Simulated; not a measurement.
## NiS (Millerite): band structure with revPBE

The system is NiS (Millerite).

```
Ni S
1.0
     4.80950    2.77677    1.04997
    -4.80950    2.77677    1.04997
     0.00000   -5.55353    1.04997
Ni S
3 3
Direct
  0.26362 0.00019 0.00019
  0.00019 0.00019 0.26362
  0.00019 0.26362 0.00019
  0.39160 0.72880 0.72880
  0.72880 0.72880 0.39160
  0.72880 0.39160 0.72880
```

```yaml
Program: an electronic-structure code
Task: band structure
Functional: revPBE
Potentials_or_basis: built-in PAW
Cutoff: "420 eV (not typed: the program's choice for these potentials)"
k_mesh: 9 × 9 × 9
Occupations: fermi-dirac, width 0.05 eV
Spin: collinear spin, ferromagnetic start
Starting_moments: "[1.0, 1.0, 1.0, 0.0, 0.0, 0.0] μB"
Path: "[[\"G\", \"P\", \"Z\", \"Q\", \"G\", \"F\", \"P1\", \"Q1\", \"L\", \"Z\"]]"
Points_for_each_segment_of_the_path: 14
```

The pressure is 1.3 GPa, the largest force is 0.104 eV/Å and the band gap on the k mesh is none (metal or under the smearing width). The net moment is 0.00 μB per cell and the absolute moment is 0.00 μB per cell.

Forces on the atoms (eV/Å):
```
Ni   0.057  0.033  0.080
Ni   0.000 -0.066  0.080
Ni  -0.057  0.033  0.080
S    0.052  0.030 -0.080
S    0.000 -0.060 -0.080
S   -0.052  0.030 -0.080
```

Levels at the corners of the path, in eV from the Fermi level:
Spin up:
| point | band 32 | band 33 | band 34 | band 35 | band 36 | band 37 | band 38 | band 39 | band 40 | band 41 |
| --- | --- | --- | --- | --- | --- | --- | --- | --- | --- | --- |
| Γ | -1.53 | -1.53 | -0.92 | -0.20 | 0.73 | 0.73 | 0.88 | 0.88 | 3.93 | 6.55 |
| P | -1.59 | -1.59 | -1.05 | -1.03 | 0.47 | 0.47 | 1.11 | 1.11 | 3.94 | 5.21 |
| Z | -1.47 | -1.47 | -1.34 | -0.67 | -0.67 | 0.33 | 0.33 | 1.42 | 3.52 | 4.97 |
| Q | -1.51 | -1.51 | -1.10 | -0.71 | -0.71 | 0.33 | 0.33 | 0.76 | 3.07 | 4.52 |
| Γ | -1.53 | -1.53 | -0.92 | -0.20 | 0.73 | 0.73 | 0.88 | 0.88 | 3.93 | 6.55 |
| F | -1.58 | -1.49 | -1.17 | -0.92 | 0.00 | 0.69 | 1.00 | 1.36 | 4.10 | 5.63 |
| P1 | -1.59 | -1.59 | -1.05 | -1.03 | 0.47 | 0.47 | 1.11 | 1.11 | 3.94 | 5.21 |
| Q1 | -1.51 | -1.51 | -1.10 | -0.71 | -0.71 | 0.33 | 0.33 | 0.76 | 3.07 | 4.52 |
| L | -1.55 | -1.45 | -1.35 | -1.09 | -0.96 | 0.49 | 0.62 | 0.95 | 3.04 | 3.84 |
| Z | -1.47 | -1.47 | -1.34 | -0.67 | -0.67 | 0.33 | 0.33 | 1.42 | 3.52 | 4.97 |
Spin down:
```csv
point,band 33,band 34,band 35,band 36,band 37,band 38,band 39,band 40
Γ,-1.53,-0.92,-0.20,0.73,0.73,0.88,0.88,3.93
P,-1.59,-1.05,-1.03,0.47,0.47,1.11,1.11,3.94
Z,-1.47,-1.34,-0.67,-0.67,0.33,0.33,1.42,3.52
Q,-1.51,-1.10,-0.71,-0.71,0.33,0.33,0.76,3.07
Γ,-1.53,-0.92,-0.20,0.73,0.73,0.88,0.88,3.93
F,-1.49,-1.17,-0.92,0.00,0.69,1.00,1.36,4.10
P1,-1.59,-1.05,-1.03,0.47,0.47,1.11,1.11,3.94
Q1,-1.51,-1.10,-0.71,-0.71,0.33,0.33,0.76,3.07
L,-1.45,-1.35,-1.09,-0.96,0.49,0.62,0.95,3.04
Z,-1.47,-1.34,-0.67,-0.67,0.33,0.33,1.42,3.52
```

Wall time 36 s on 2 threads of AMD EPYC 9R45 96-Core Processor (Zen 5), on a shared host, peak memory 0.82 GiB.

Caveat: the PAW data sets come from PBE, with cores solved anew for the run's functional, which leaves a small shift of forces and pressure; the starting moments weren't kept. With open d or f shells a metallic result of revPBE can be an artefact of self-interaction; +U or a hybrid may open a gap.
